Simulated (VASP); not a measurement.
YN, 2 atoms in the cell. It takes space group I4/mmm (No. 139, tetragonal). The conventional cell has a = 3.746 Å, b = 3.746 Å, c = 4.133 Å, α = 90.00°, β = 90.00°, γ = 90.00°. Y (site symmetry 4/mmm) has 2 N at 2.07 Å as nearest neighbours. N (site symmetry 4/mmm) is surrounded by 2 Y at 2.07 Å. 

* Program: VASP 6.6.1
* Task: single point
* Functional: LDA
* Potentials or basis: VASP PAW LDA potentials, release 64 (Y_sv, N)
* Cutoff: 520 eV
* k mesh: 14 × 14 × 14
* Occupations: gaussian, width 0.03 eV
* Spin: no spin polarisation
* Dipole correction: no
* Further INCAR settings: ALGO = Normal; EDIFF = 1e-07; NBANDS = 15

Potentials or basis: VASP PAW LDA potentials, release 64 (Y_sv, N).

Launch:

```console
$ cat potpaw_LDA.64/Y_sv/POTCAR potpaw_LDA.64/N/POTCAR > POTCAR
$ mpirun -np 1 vasp_std > vasp.out
```

Hardware: 1 thread of Intel(R) Xeon(R) 6975P-C (Granite Rapids), with other jobs on the host.

Question: How long does it take, and how much memory?

Answer: Run time: 51 s on 1 thread of Intel(R) Xeon(R) 6975P-C (Granite Rapids) (shared host), peak memory 0.25 GiB. Counts: scf iterations 14, k points 244.
